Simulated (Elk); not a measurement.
Runs of Elk 11.2.3 (patched build) on GaSb. The structure is cubic, space group F-43m (No. 216). Conventional cell: a = 6.118 Å, b = 6.118 Å, c = 6.118 Å, α = 90.00°, β = 90.00°, γ = 90.00°. Around Sb (site symmetry -43m) lie 4 Ga at 2.65 Å. Around Ga (site symmetry -43m) lie 4 Sb at 2.65 Å. 

```csv
task,level,potentials or basis,tasks,muffin-tin radii,gmaxvr,lmaxapw,band path,rgkmax,gap on the mesh (eV),V0 of scaled cells (Å³/atom),B0 (GPa)
single point,PBE,APW+lo,[0],"Sb 2.44, Ga 2.25 bohr",14,9,-,8,none,-,-
single point,PBE,APW+lo converged,"[0, 33, 43, 53]","Sb 2.44, Ga 2.25 bohr",20,10,-,10,none,-,-
equation of state,PBE,APW+lo converged,-,"Sb 2.44, Ga 2.25 bohr",20,10,-,10,-,30.01,45
equation of state,LDA,APW+lo converged,-,"Ga 2.25, Sb 2.44 bohr",20,10,-,10,-,(a),54
```

Alike in all rows: no spin polarisation; cell as given; k mesh 8 × 8 × 8; smearing fermi-dirac 0.05 eV.

Question: Estimate the missing entries.

Answer: (a) 27.68.

Caveats: this crystal is a semiconductor, whose small gap the functional closes, so the metal is an error of the method (some runs).

A k mesh can miss the band edges, and the runs leave out spin-orbit coupling on Ga, Sb.

A gap of «none» marks a metal or a gap under the smearing width.

Not every run made on this cell is shown here.

Wall time of the runs with 2 atoms in the input: PBE single point (3 runs), 22 s to 11 min each on 4 threads of Intel Xeon Platinum 8175M (Skylake/Cascade Lake); LDA equation of state, 11 min on 4 threads of Arm Neoverse V1. Launch command: `OMP_NUM_THREADS=4 elk`. Each time covers all that its run computed. The hosts were shared with other jobs, which can slow a run.
